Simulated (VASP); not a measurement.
Wanted: the native input for a VASP 6.6.1 run.

```
Task                               : band structure
Functional                         : HSE06
Potentials or basis                : VASP PAW PBE potentials, release 64 (Se, Pt)
Cutoff                             : 520 eV
k mesh                             : 6 × 6 × 1
Occupations                        : gaussian, width 0.03 eV
Spin                               : no spin polarisation
Grid for exact exchange (PRECFOCK) : Fast
Dipole correction                  : yes
Screening parameter                : 0.2 1/A
Further INCAR settings             : ALGO = Normal; EDIFF = 1e-06; NBANDS = 31
```

The system is PtSe2, a slab with vacuum.

```xyz
6
Lattice="3.7340 0.0000 0.0000 -1.8670 3.2338 0.0000 0.0000 0.0000 25.5930" Properties=species:S:1:pos:R:3 pbc="T T T"
Se    1.8670    1.0779    8.9944
Se    0.0000    2.1558   11.6050
Se    1.8670    1.0779   13.9880
Se    0.0000    2.1558   16.5986
Pt    3.7340    0.0000   10.3154
Pt    3.7340    0.0000   15.2776
```

One way to write it, as run:

POSCAR

```
PtSe2                                   
1.0
    3.7340413306      0.0000000000      0.0000000000
   -1.8670206652      3.2337746473      0.0000000000
    0.0000000000      0.0000000000     25.5930000000
  Se              Pt            
     4     2
Direct
     0.6666666699999979    0.3333333300000021    0.3514379958233163
     0.3333333300000021    0.6666666699999979    0.4534455872422364
     0.6666666699999979    0.3333333300000021    0.5465544127577636
     0.3333333300000021    0.6666666699999979    0.6485620041766837
     1.0000000000000000    0.0000000000000000    0.4030545996462804
     1.0000000000000000    0.0000000000000000    0.5969454003537197
```

INCAR.step1

```
PREC     = Accurate       # precision mode
ENCUT    = 520            # plane-wave cutoff, eV
EDIFF    = 1E-5           # SCF threshold, eV
ISMEAR   = 0              # smearing method
SIGMA    = 0.03           # smearing width, eV
LREAL    = False          # projectors in reciprocal space
LASPH    = True           # aspherical terms in the spheres
NELM     = 80             # most SCF steps
ALGO     = Normal         # electronic algorithm
ISIF     = 2              # what is computed and relaxed
LWAVE    = True           # write WAVECAR
LCHARG   = False          # write CHGCAR
LMAXMIX  = 4              # l up to which the mixer works
LDIPOL   = True         
IDIPOL   = 3            
DIPOL    = 0.5 0.5 0.500
NBANDS   = 31             # bands
LVHAR    = True         
LVACPOTAV= True         
KPAR     = 4            
GGA      = PE             # functional
```

INCAR.step2

```
PREC     = Accurate       # precision mode
ENCUT    = 520            # plane-wave cutoff, eV
EDIFF    = 1E-6           # SCF threshold, eV
ISMEAR   = 0              # smearing method
SIGMA    = 0.03           # smearing width, eV
LREAL    = False          # projectors in reciprocal space
LASPH    = True           # aspherical terms in the spheres
NELM     = 80             # most SCF steps
ALGO     = Normal         # electronic algorithm
ISIF     = 2              # what is computed and relaxed
LWAVE    = False          # write WAVECAR
LCHARG   = False          # write CHGCAR
LMAXMIX  = 4              # l up to which the mixer works
LDIPOL   = True         
IDIPOL   = 3            
DIPOL    = 0.5 0.5 0.500
GGA      = PE             # functional
LHFCALC  = True           # exact exchange
HFSCREEN = 0.2            # screening, 1/A
PRECFOCK = Fast         
NBANDS   = 31             # bands
LVHAR    = True         
LVACPOTAV= True         
KPAR     = 4            
ISTART   = 1
```

KPOINTS

```
regular mesh
0
Gamma
  6 6 1
```

KPOINTS_OPT

```
explicit points
3
Reciprocal
 0.0000000000  0.0000000000  0.0000000000 1
 0.5000000000  0.0000000000  0.0000000000 1
 0.3333333300  0.3333333300  0.0000000000 1
```

Potentials or basis: VASP PAW PBE potentials, release 64 (Se, Pt).

Run with:

```sh
$ cat potpaw_PBE.64/Se/POTCAR potpaw_PBE.64/Pt/POTCAR > POTCAR
$ cp INCAR.step1 INCAR
$ mpirun -np 4 vasp_std > vasp.out
$ cp INCAR.step2 INCAR
$ mpirun -np 4 vasp_std > vasp.out
```

Results of the run:

```yaml
Largest_force: 0.460 eV/Å
Band_gap_on_the_k_mesh: 1.13 eV, indirect (least direct gap 1.64 eV)
Band_gap_along_the_path: 1.13 eV, indirect (least direct gap 2.37 eV)
Ionisation_potential_of_the_upper_face: 5.40 eV
```

Caveat: the PAW data sets were made with another functional, which shifts forces and pressure a little; spin-orbit coupling is left out, which moves the levels of the heavy elements.

It took 13 min on 4 MPI ranks on AMD EPYC 9R45 (Zen 5), with other jobs on the host, peak memory 0.67 GiB a rank.
